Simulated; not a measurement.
**NbN: zone-centre modes at 35 GPa**

Computed with DFT LDA, scalar-relativistic, plane waves, PAW. Cutoff 420 eV, 18×18×8 k-points (Γ-centred), Fermi-Dirac smearing of 0.15 eV. No spin polarisation. Phonons by linear response, acoustic sum rule imposed.

The cell, relaxed at 35 GPa:
```xyz
4
Lattice="2.8639 0.0000 0.0000 -1.4319 2.4802 0.0000 0.0000 0.0000 5.3262" Properties=species:S:1:pos:R:3 pbc="T T T"
Nb    0.0000    1.6535    1.3315
Nb    1.4319    0.8267    3.9946
N     0.0000    0.0000    0.0000
N     0.0000    0.0000    2.6631
```

In a metal, frequencies and elastic constants depend on the k mesh and the smearing, soft modes and shear constants most. Other phases may be more stable at this pressure.

Optical modes at Γ; i marks an imaginary frequency:
```csv
frequency (THz),degeneracy
6.53,2
11.68,1
16.87,2
17.39,2
22.46,1
22.91,1
```

All 9 optical modes at Γ are real: no displacement of atoms at fixed cell lowers the energy to second order. Strains and modes at other wave vectors aren't tested by this run.

This form isn't the usual stable structure of the compound at low pressure.

Cost: 1 run of about 6.7 core-minutes, on Intel Xeon Processor @ 2.50GHz (Skylake/Cascade Lake) (shared hosts).